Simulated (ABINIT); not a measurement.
# InRh (Pm-3m) in ABINIT: convergence with cutoff

Aim: find how far cutoff must go before the results for InRh settle, at BLYP. This setting moves, with any that are tied to it; all else stays.

All numbers are computed with ABINIT 10.8.3 (patched build); they aren't measurements. Logs are shortened: lines on timing, memory, paths and dates and some standing lists are left out, and cuts for length are marked. The log counts tension as positive stress, the text compression.

## (1) The crystal as given

It takes space group Pm-3m (No. 221, cubic). Conventional cell: a = 3.196 Å, b = 3.196 Å, c = 3.196 Å, α = 90.00°, β = 90.00°, γ = 90.00°. In (site symmetry m-3m) is surrounded by 8 Rh at 2.77 Å. Around Rh (site symmetry m-3m) lie 8 In at 2.77 Å.

## (2) With cutoff 9 Ha

The input, run.abi:

```
pp_dirpath "./"
pseudos "In.GGA_PBE-JTH_sp.xml, Rh.GGA_PBE-JTH.xml"

acell 3.196 3.196 3.196 Angstrom
rprim
     1.0000000000     0.0000000000     0.0000000000
     0.0000000000     1.0000000000     0.0000000000
     0.0000000000     0.0000000000     1.0000000000
ntypat 2
znucl 49 45
natom 2
typat 1 2
xred
     0.5000000000     0.5000000000     0.5000000000
     0.0000000000     0.0000000000     0.0000000000

ecut 244.902476 eV
pawecutdg 57.2
pawxcdev 0

kptopt 1
ngkpt 8 8 8
nshiftk 1
shiftk 0.0 0.0 0.0

ixc -106131

nband 14
occopt 7
tsmear 0.05 eV

nstep 100
tolvrs 1.0e-9

iomode 3
prtwf 0
prtden 0
prteig 0
prtebands 0
enunit 2
```

Potentials or basis: JTH PAW PBE v2.0 sp.

Launch:

```
$ abinit run.abi > log 2>&1
```

run.abo:

```text
.Version 10.8.3 of ABINIT
 Symmetries : space group Pm -3 m (#221); Bravais cP (primitive cubic)
================================================================================
 Values of the parameters that define the memory need of the present run
     intxc =       0    ionmov =       0      iscf =      17    lmnmax =      18
     lnmax =       6     mgfft =      18  mpssoang =       3    mqgrid =    3001
     natom =       2  nloc_mem =       2    nspden =       1   nspinor =       1
    nsppol =       1      nsym =      48    n1xccc =       1    ntypat =       2
    occopt =       7   xclevel =       2
       mpw =         292          nfft =        5832          nkpt =          35
 PAW method is used; the additional fine FFT grid is defined by:
   mgfftf=        45    nfftf =     91125
================================================================================
================================================================================

--------------------------------------------------------------------------------
------------- Echo of variables that govern the present computation ------------
--------------------------------------------------------------------------------
 -outvars: echo values of preprocessed input variables --------
            acell      6.0395646984E+00  6.0395646984E+00  6.0395646984E+00 Bohr
              amu      1.14820000E+02  1.02905500E+02
             ecut      8.99999999E+00 Hartree
           enunit           2
              ixc     -106131
         kptrlatt        8    0    0      0    8    0      0    0    8
          kptrlen      4.83165176E+01
            natom           2
            nband          14
            ngfft          18      18      18
          ngfftdg          45      45      45
             nkpt          35
            nstep         100
             nsym          48
           ntypat           2
           occopt           7
        pawecutdg      5.72000000E+01 Hartree
         pawxcdev           0
           prtden           0
        prtebands           0
           prteig           0
[... 182 lines left out ...]
iteration_state     : {dtset: 1, }
comment             : Components of total free energy in Hartree
kinetic             :  1.63784428385840E+01
hartree             :  3.24700239961539E+01
xc                  : -8.80211762307985E+00
Ewald energy        : -7.67697809474212E+01
psp_core            :  4.55784483856230E+00
local_psp           : -1.04351715551730E+02
PAW spherical_terms :  2.31518130409372E+01
internal            : -1.13365489407994E+02
'-kT*entropy'       : -8.66160135790061E-05
total_energy        : -1.13365576024007E+02
total_energy_eV     : -3.08483447618738E+03
...

--- !EnergyTermsDC
iteration_state     : {dtset: 1, }
comment             : '"Double-counting" decomposition of free energy'
band_energy         : -1.11323363078025E+01
Ewald energy        : -7.67697809474212E+01
psp_core            :  4.55784483856230E+00
xc_dc               : -3.33110065505789E+01
PAW spherical_terms :  3.28978941952296E+00
internal            : -1.13365489547717E+02
'-kT*entropy'       : -8.66160135790061E-05
total_energy_dc     : -1.13365576163731E+02
total_energy_dc_eV  : -3.08483447998946E+03
...

--- !EnergyTermsWithPAWCore
iteration_state     : {dtset: 1, }
comment             : 'Components of total free energy, including PAW core contributions'
Total energy        : -1.06671736054002E+04
Total energy DC     : -1.06671736055399E+04
Total energy (eV)   : -2.90268581129479E+05
Total energy DC (eV): -2.90268581133281E+05
...

 Cartesian components of stress tensor (hartree/bohr^3)
  sigma(1 1)=  9.81594333E-04  sigma(3 2)=  0.00000000E+00
  sigma(2 2)=  9.81594333E-04  sigma(3 1)=  0.00000000E+00
  sigma(3 3)=  9.81594333E-04  sigma(2 1)=  0.00000000E+00

-Cartesian components of stress tensor (GPa)         [Pressure= -2.8880E+01 GPa]
- sigma(1 1)=  2.88795023E+01  sigma(3 2)=  0.00000000E+00
- sigma(2 2)=  2.88795023E+01  sigma(3 1)=  0.00000000E+00
- sigma(3 3)=  2.88795023E+01  sigma(2 1)=  0.00000000E+00

== END DATASET(S) ==============================================================
================================================================================

 -outvars: echo values of variables after computation  --------
            acell      6.0395646984E+00  6.0395646984E+00  6.0395646984E+00 Bohr
           etotal     -1.1336557616E+02
            fcart     -0.0000000000E+00 -0.0000000000E+00 -0.0000000000E+00
                      -0.0000000000E+00 -0.0000000000E+00 -0.0000000000E+00
           strten      9.8159433287E-04  9.8159433287E-04  9.8159433287E-04
                       0.0000000000E+00  0.0000000000E+00  0.0000000000E+00
           xangst      1.5980000000E+00  1.5980000000E+00  1.5980000000E+00
                       0.0000000000E+00  0.0000000000E+00  0.0000000000E+00
             xred      5.0000000000E-01  5.0000000000E-01  5.0000000000E-01
                       0.0000000000E+00  0.0000000000E+00  0.0000000000E+00
 Calculation completed.
```

It took 11 s on 1 thread of Arm Neoverse V1, shared host; peak memory 0.11 GiB.

What came out:

```
Free energy                                           : -3084.8345 eV
Band gap on the k mesh                                : none (metal or under the smearing width)
Valence electrons inside the program's atomic spheres : In 2.60; Rh 15.05
```

## (3) With cutoff 11 Ha

Changes to run.abi since step 2:

```diff
@@ -16,3 +16,3 @@
 
-ecut 244.902476 eV
+ecut 299.325249 eV
 pawecutdg 57.2
```

Potentials or basis: JTH PAW PBE v2.0 sp.

Launch:

```
$ abinit run.abi > log 2>&1
```

Wall time 12 s (1 thread of Arm Neoverse V1, shared host); peak memory 0.12 GiB.

It converged, with:

- Free energy: -3086.1464 eV
- Band gap on the k mesh: none (metal or under the smearing width)
- Valence electrons inside the program's atomic spheres: In 2.59; Rh 15.02

## (4) With cutoff 13 Ha

Changes to run.abi since step 3:

```diff
@@ -16,3 +16,3 @@
 
-ecut 299.325249 eV
+ecut 353.748021 eV
 pawecutdg 57.2
```

Launch:

```
$ abinit run.abi > log 2>&1
```

Wall time 12 s (1 thread of Arm Neoverse V1, shared host); peak memory 0.12 GiB.

Results (log left out):

- Free energy: -3086.2787 eV
- Band gap on the k mesh: none (metal or under the smearing width)
- Valence electrons inside the program's atomic spheres: In 2.59; Rh 15.02

## (5) With cutoff 15.5 Ha

Changes to run.abi since step 4:

```diff
@@ -16,3 +16,3 @@
 
-ecut 353.748021 eV
+ecut 421.776487 eV
 pawecutdg 57.2
```

Launch:

```
$ abinit run.abi > log 2>&1
```

Run time: 17 s. Hardware: 1 thread of Arm Neoverse V1, shared host; peak memory 0.12 GiB.

Results (log left out):

- Free energy: -3086.2897 eV
- Band gap on the k mesh: none (metal or under the smearing width)
- Valence electrons inside the program's atomic spheres: In 2.59; Rh 15.02

## (6) With cutoff 18.5 Ha

Changes to run.abi since step 5:

```diff
@@ -16,3 +16,3 @@
 
-ecut 421.776487 eV
+ecut 503.410646 eV
 pawecutdg 57.2
```

Potentials or basis: JTH PAW PBE v2.0 sp.

Launch:

```
$ abinit run.abi > log 2>&1
```

Run time: 16 s. Hardware: 1 thread of Arm Neoverse V1, shared host; peak memory 0.12 GiB.

Results (log left out):

```
Free energy                                           : -3086.2968 eV
Band gap on the k mesh                                : none (metal or under the smearing width)
Valence electrons inside the program's atomic spheres : In 2.59; Rh 15.02
```

## (7) With cutoff 22 Ha

Changes to run.abi since step 6:

```diff
@@ -16,3 +16,3 @@
 
-ecut 503.410646 eV
+ecut 598.650497 eV
 pawecutdg 57.2
```

Launch:

```
$ abinit run.abi > log 2>&1
```

Run time: 20 s. Hardware: 1 thread of Arm Neoverse V1, shared host; peak memory 0.13 GiB.

Results (log left out):

| Property | Result |
| --- | --- |
| Free energy | -3086.2993 eV |
| Pressure | 16.5 GPa |
| Band gap on the k mesh | none (metal or under the smearing width) |
| Valence electrons inside the program's atomic spheres | In 2.59; Rh 15.02 |

## (8) With cutoff 25.5 Ha

Changes to run.abi since step 7:

```diff
@@ -16,3 +16,3 @@
 
-ecut 598.650497 eV
+ecut 693.890349 eV
 pawecutdg 57.2
```

Launch:

```
$ abinit run.abi > log 2>&1
```

Wall time 27 s (1 thread of Arm Neoverse V1, shared host); peak memory 0.14 GiB.

Results (log left out):

```yaml
Free_energy: -3086.3031 eV
Pressure: 16.4 GPa
Band_gap_on_the_k_mesh: none (metal or under the smearing width)
Valence_electrons_inside_the_program's_atomic_spheres: In 2.59; Rh 15.02
```

## (9) With cutoff 29.5 Ha

Changes to run.abi since step 8:

```diff
@@ -16,3 +16,3 @@
 
-ecut 693.890349 eV
+ecut 802.735894 eV
 pawecutdg 57.2
```

Potentials or basis: JTH PAW PBE v2.0 sp.

Launch:

```
$ abinit run.abi > log 2>&1
```

Wall time 29 s (1 thread of Arm Neoverse V1, shared host); peak memory 0.14 GiB.

Results (log left out):

```yaml
Free_energy: -3086.3045 eV
Pressure: 16.5 GPa
Band_gap_on_the_k_mesh: none (metal or under the smearing width)
Valence_electrons_inside_the_program's_atomic_spheres: In 2.59; Rh 15.02
```

## (10) With cutoff 35 Ha

Changes to run.abi since step 9:

```diff
@@ -16,3 +16,3 @@
 
-ecut 802.735894 eV
+ecut 952.398519 eV
 pawecutdg 57.2
```

Launch:

```
$ abinit run.abi > log 2>&1
```

Wall time 38 s (1 thread of Arm Neoverse V1, shared host); peak memory 0.15 GiB.

It converged, with:

| Property | Result |
| --- | --- |
| Free energy | -3086.3076 eV |
| Pressure | 16.4 GPa |
| Band gap on the k mesh | none (metal or under the smearing width) |
| Valence electrons inside the program's atomic spheres | In 2.59; Rh 15.02 |

## (11) The series at a glance

```tsv
cutoff	energy less the tightest run, at zero smearing (meV/atom)	SCF cycles	CPU time (s)	peak memory (GiB)
9 Ha	736.50	14	11	0.11
11 Ha	80.62	14	12	0.12
13 Ha	14.46	13	12	0.12
15.5 Ha	8.97	14	17	0.12
18.5 Ha	5.39	12	16	0.12
22 Ha	4.15	12	20	0.13
25.5 Ha	2.24	13	27	0.14
29.5 Ha	1.55	13	29	0.14
35 Ha	0.00	12	38	0.15
```

Not settled before the last step: the energy (to 1 meV/atom). The tightest run that finished is the yardstick and may itself not be fully converged.

Caveats: so large a pressure means that the cell lies far from this level's equilibrium, or that cutoff or potentials fall short; the potentials were made for another functional, which shifts forces and pressure; this set keeps more shells in the core, which shifts pressures and gaps.
